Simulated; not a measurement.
A relaxation computed with an electronic-structure code, from input to last step.

```yaml
crystal:
  lattice:
    - [4.550681165, 0.0, 0.0]
    - [-2.2753405825, 3.9410054934, 0.0]
    - [0.0, 0.0, 5.3374972845]
  atoms:
    - { symbol: Ba, position: [0.3333333333, 0.6666666667, -0.0002322293] }
    - { symbol: Ga, position: [0.0, 0.0, 0.587127356] }
    - { symbol: Sn, position: [0.6666666667, 0.3333333333, 0.4579025467] }
    - { symbol: H, position: [0.0, 0.0, 0.9115023267] }
basis:
  ecutwfc: 420
kpoints:
  mp_grid: { grid: [12, 12, 8] }
hamiltonian:
  xc: pbe
scf:
  occupations: { method: gaussian, width: 0.01 }
output:
  forces: true
  stress: true
  eigenvalues: true
relax:
  adjacent_minimum: "off"
  f_tol: 0.01
  max_steps: 30
  cell: { stress_tol: 0.1, fix: [volume] }
```

```bash
dft run input.yaml --threads 1 --pin off --max-ram 2560MiB --backend cpu --events-out ev --progress --plain --runs-dir out
```

The calculation used DFT PBE, scalar-relativistic, plane waves, PAW.

The volume is held at 0.97 times that of the relaxed cell.

Of 6 frames 5 are shown, positions in Å and forces in eV/Å; the SCF threshold varies from step to step. Steps run on the plane waves of an earlier cell, with a Pulay correction in the pressure. The basis is chosen afresh for the last frame, the zero of the energies, and at times for earlier ones too; energy and pressure step there, also at an unchanged geometry. The mark taken_back stands on steps that the optimiser undid.

```xyz
4
Lattice="4.5507 0.0000 0.0000 -2.2753 3.9410 0.0000 0.0000 0.0000 5.3375" Properties=species:S:1:pos:R:3:forces:R:3 pbc="T T T" step=1 free_energy_over_end_meV_per_atom=0.44 pressure_GPa=1.32
Ba    0.0000    2.6273   -0.0012    0.0000    0.0000    0.0207
Ga    0.0000    0.0000    3.1338    0.0000    0.0000   -0.0627
Sn    2.2753    1.3137    2.4441    0.0000    0.0000   -0.0220
H     0.0000    0.0000    4.8651    0.0000    0.0000    0.0639
4
Lattice="4.5683 0.0000 0.0000 -2.2841 3.9563 0.0000 0.0000 0.0000 5.2964" Properties=species:S:1:pos:R:3:forces:R:3 pbc="T T T" step=2 free_energy_over_end_meV_per_atom=0.71 pressure_GPa=1.09 taken_back
Ba    0.0000    2.6375    0.0311    0.0000    0.0000   -0.1292
Ga    0.0000    0.0000    3.0941    0.0000    0.0000    0.0339
Sn    2.2841    1.3188    2.4016    0.0000    0.0000    0.1034
H     0.0000    0.0000    4.8346    0.0000    0.0000   -0.0081
4
Lattice="4.5596 0.0000 0.0000 -2.2798 3.9487 0.0000 0.0000 0.0000 5.3167" Properties=species:S:1:pos:R:3:forces:R:3 pbc="T T T" step=3 free_energy_over_end_meV_per_atom=0.13 pressure_GPa=1.22
Ba    0.0000    2.6325    0.0038    0.0000    0.0000   -0.0011
Ga    0.0000    0.0000    3.1151    0.0000    0.0000   -0.0223
Sn    2.2798    1.3162    2.4317    0.0000    0.0000   -0.0149
H     0.0000    0.0000    4.8505    0.0000    0.0000    0.0383
4
Lattice="4.5677 0.0000 0.0000 -2.2839 3.9558 0.0000 0.0000 0.0000 5.2977" Properties=species:S:1:pos:R:3:forces:R:3 pbc="T T T" step=4 free_energy_over_end_meV_per_atom=0.01 pressure_GPa=1.13
Ba    0.0000    2.6372    0.0046    0.0000    0.0000   -0.0102
Ga    0.0000    0.0000    3.1006    0.0000    0.0000    0.0020
Sn    2.2839    1.3186    2.4186    0.0000    0.0000   -0.0026
H     0.0000    0.0000    4.8402    0.0000    0.0000    0.0109
4
Lattice="4.5685 0.0000 0.0000 -2.2843 3.9565 0.0000 0.0000 0.0000 5.2959" Properties=species:S:1:pos:R:3:forces:R:3 pbc="T T T" step=6 free_energy_over_end_meV_per_atom=0.00 pressure_GPa=1.12
Ba    0.0000    2.6376    0.0011    0.0000    0.0000   -0.0004
Ga    0.0000    0.0000    3.1009    0.0000    0.0000   -0.0006
Sn    2.2843    1.3188    2.4163    0.0000    0.0000    0.0002
H     0.0000    0.0000    4.8420    0.0000    0.0000    0.0007
```

The run took 3.6 min on 1 thread of Arm Neoverse V1, with other jobs on the host, peak memory 0.55 GiB.